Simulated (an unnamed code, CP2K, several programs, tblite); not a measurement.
Energy against volume for an 8-atom cell of Mg3ZnO4 (Cmmm) from a materials database, at fixed shape and fractional coordinates, computed by several methods (PBE and r2SCAN, where shown, with plane waves in the unnamed code); the cell shown is that of r2SCAN. With free coordinates or axes held, a curve is too stiff, and on another method's shape its minimum isn't the method's own volume. It is orthorhombic, Cmmm (No. 65); conventional cell a = 5.965 Å, b = 8.440 Å, c = 2.987 Å, 9.40 Å³ an atom. Mg has 6 O at 2.09 Å; Mg has 6 O at 2.11 Å; Zn has 6 O at 2.13 Å; O has 5 Mg at 2.09–2.11 Å and 1 Zn at 2.13 Å; O has 4 Mg at 2.09–2.11 Å and 2 Zn at 2.13 Å. The values are computed, spin-unpolarised, and not measurements. Energies count from each curve's lowest point; fits are third-order Birch-Murnaghan.

```
Mg Zn O
1.0
     2.98258   -4.22009    0.00000
     2.98258    4.22009    0.00000
     0.00000    0.00000    2.98716
Mg Zn O
3 1 4
Direct
  0.50000 0.50000 0.00000
  0.00000 0.50000 0.50000
  0.50000 0.00000 0.50000
  0.00000 0.00000 0.00000
  0.25264 0.74736 0.00000
  0.74524 0.74524 0.50000
  0.25476 0.25476 0.50000
  0.74736 0.25264 0.00000
```

GFN1-xTB (tblite), on the shape of the cell shown, as a cluster of 96 atoms at the zone centre:
```
V (Å³/atom)  E (meV/atom)
      8.272        355.61
      8.836        206.21
      9.400        104.71
      9.964         38.88
     10.528          0.00
```
This method gives a far smaller gap than DFT in a full basis, or none.
The lowest point is an end point, so the minimum isn't bracketed.

light PBE (260 eV, its own mesh), on the shape of the cell shown:

| V (Å³/atom) | E (meV/atom) |
| --- | --- |
| 8.648 | 74.90 |
| 9.024 | 38.49 |
| 9.400 | 0.00 |
| 9.776 | 36.86 |
| 10.152 | 33.99 |
| 10.528 | 37.32 |

The points scatter about a smooth fit, as a low cutoff and a light mesh can make them, so no fit is quoted.

PBE/SZV (CP2K), on the shape of the cell shown:
```tsv
V (Å³/atom)	E (meV/atom)
8.272	307.15
8.836	151.15
9.400	64.69
9.964	16.83
10.528	0.00
```
The lowest point is an end point, so the minimum isn't bracketed.

PBE/DZVP (CP2K), on the shape of the cell shown:

| V (Å³/atom) | E (meV/atom) |
| --- | --- |
| 8.272 | 181.82 |
| 8.836 | 64.91 |
| 9.400 | 15.86 |
| 9.964 | 0.00 |
| 10.528 | 12.46 |

The points scatter about a smooth fit, so no fit is quoted.

PBE, on the shape of its own relaxed cell:
```csv
V (Å³/atom),E (meV/atom)
9.172,18.55
9.465,4.36
9.758,0.00
10.050,4.04
10.343,15.22
```
V₀ = 9.76 Å³ an atom and B₀ = 153 GPa.

Wall time of the runs, where recorded: PBE single point in the unnamed code (11 runs, 8 atoms), 0.8 to 3.5 s each on 2 threads. They ran on Arm Neoverse V1. The times give a sense of scale. The hosts were shared, so the times are rough. The unnamed code was a development build.
